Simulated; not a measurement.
## Zone-centre phonons of SrAlSi: input and output

The calculation used DFT PBE, scalar-relativistic, plane waves, PAW.

It can be run as:
```bash
dft run input.yaml --threads 1 --pin off --backend cpu --events-out ev --progress --plain --runs-dir out  # memory cap (--max-ram) not shown
```

Input (bare energies are in eV):
```yaml
crystal:
  lattice:
    - [4.2687218529, 0.0, 0.0]
    - [-2.1343609264, 3.6968215663, 0.0]
    - [0.0, 0.0, 4.7486872449]
  atoms:
    - { symbol: Sr, position: [0.0, 0.0, 0.0] }
    - { symbol: Al, position: [0.6666666667, 0.3333333333, 0.5] }
    - { symbol: Si, position: [0.3333333333, 0.6666666667, 0.5] }
basis:
  ecutwfc: 420
kpoints:
  mp_grid: { grid: [12, 12, 10] }
hamiltonian:
  xc: pbe
scf:
  occupations: { method: fermi_dirac, width: 0.15 }
output:
  eigenvalues: true
phonons:
  method: dfpt
  eigenvectors: true
```

Results section of the output:
```
--- Phonons (Γ-DFPT): 6 representative perturbations + reference, on 258 of 1440 k-points (Σ response iterations 18) ---
  k mesh reduced under 4 symmetry operations, with k and −k counted as one. Each operation leaves every solved displacement unchanged or reverses it
  ASR residual: 2.883e-4 → 0.000e0 eV/Å²; symmetrization residual: 8.960e-7 eV/Å²
  ASR residual per site (eV/Å²): 2.88e-4 3.42e-5 3.91e-5
  Γ frequencies (cm⁻¹): 0.00 0.00 0.00 107.66 150.52 150.52 175.52 422.47 422.47
  non-analytic LO–TO correction: not included (Born effective charges unavailable; polar crystals: no LO–TO splitting at Γ)
```

In a metal, frequencies and elastic constants depend on the k mesh and the smearing, soft modes and shear constants most.

The PBE phonon run behind this took 72 s (wall time) on one thread (processor not recorded). The program was a development build.
